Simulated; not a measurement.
# HgPt: how the settings move a single-point run

Question: which choices in the input matter for HgPt?

Method: reference: DFT, r2SCAN, all-electron LAPW, scalar-relativistic.

1 further run of the same task is left out (it didn't finish).

### 1 The system as given

The structure is tetragonal, space group P4/mmm (No. 123). The conventional cell has a = 3.024 Å, b = 3.024 Å, c = 3.988 Å, α = 90.00°, β = 90.00°, γ = 90.00°. Around Hg (site symmetry 4/mmm) lie 8 Pt at 2.92 Å and 4 Hg at 3.02 Å. Pt (site symmetry 4/mmm) is surrounded by 8 Hg at 2.92 Å and 4 Pt at 3.02 Å.

Structure file:

```cif
data_structure
_symmetry_space_group_name_H-M 'P 1'
_symmetry_Int_Tables_number 1
_cell_length_a 3.0237
_cell_length_b 3.0237
_cell_length_c 3.9877
_cell_angle_alpha 90.000
_cell_angle_beta 90.000
_cell_angle_gamma 90.000
_cell_volume 36.46
loop_
_atom_site_label
_atom_site_type_symbol
_atom_site_fract_x
_atom_site_fract_y
_atom_site_fract_z
_atom_site_occupancy
Hg1 Hg 0.00000 0.00000 0.00000 1
Pt1 Pt 0.50000 0.50000 0.50000 1
```

### 2 Reference

File input.yaml:

```yaml
crystal:
  lattice:
    - [3.023661, 0.0, 0.0]
    - [0.0, 3.023661, 0.0]
    - [0.0, 0.0, 3.98766]
  atoms:
    - { symbol: Hg, position: [0.0, 0.0, 0.0] }
    - { symbol: Pt, position: [0.5, 0.5, 0.5] }
kpoints:
  mp_grid: { grid: [12, 12, 9] }
  band_path:
    path:
      - [0.0, 0.0, 0.0]
      - [0.0, 0.5, 0.0]
      - [0.5, 0.5, 0.0]
      - [0.0, 0.0, 0.0]
      - [0.0, 0.0, 0.5]
      - [0.0, 0.5, 0.5]
      - [0.5, 0.5, 0.5]
      - [0.0, 0.0, 0.5]
      - [0.0, 0.5, 0.0]
    npoints: 5
scf:
  occupations: { method: fermi_dirac, width: 0.05 }
hamiltonian:
  xc: r2scan
  pseudopotentials: { kind: all_electron, lapw: { basis_error: 0.001 } }
output:
  forces: true
  stress: true
  eigenvalues: true
```

Launch:

```
dft run input.yaml --threads 1 --pin off --max-ram 2048MiB --backend cpu --events-out ev --progress --plain --runs-dir out
```

### 3 Changed: mp_grid.shift [0.5, 0.5, 0.5]

input.yaml, as its differences from that of step 2:

```diff
@@ -9,3 +9,3 @@
 kpoints:
-  mp_grid: { grid: [12, 12, 9] }
+  mp_grid: { grid: [12, 12, 9], shift: [0.5, 0.5, 0.5] }
   band_path:
```

Before running it: what results should come out? Wanted: for each run, ending; energy change; pressure; gap; force.

The runs gave:

```tsv
run	ending	energy change	pressure (GPa)	gap (eV)	force (eV/Å)	cycles	time
reference	converged	0	-5.2	0.00	0.00	9	2.3 min
1: mp_grid.shift [0.5, 0.5, 0.5]	converged	+0.8 meV/atom	-5.1	0.00	0.00	9	1.8 min
```

Residual by cycle in the longest SCF loop of each run; runs are numbered as in the table. The quantity is the density residual dr2, in eV.

```tsv
cycle	reference	run 1
1	0.407	0.411
2	0.00714	0.0263
3	0.00165	0.00233
4	4.4e-4	4.8e-4
5	2.5e-5	2.5e-5
6	1.5e-6	2.2e-6
7	3.3e-7	3.1e-7
8	1.4e-8	2.6e-8
9	7.7e-10	6.1e-10
```

**Reading.** Changing the k-point mesh moves the energy by +0.8 meV/atom. Sampling errors of the energy have no fixed sign.

Time and hardware: of two timed runs behind this (inputs of 2 atoms), the shorter took 1.8 min of wall time and the longer 2.3 min, on one thread of Arm Neoverse N1. The hosts were shared with other jobs. The program was a development build.
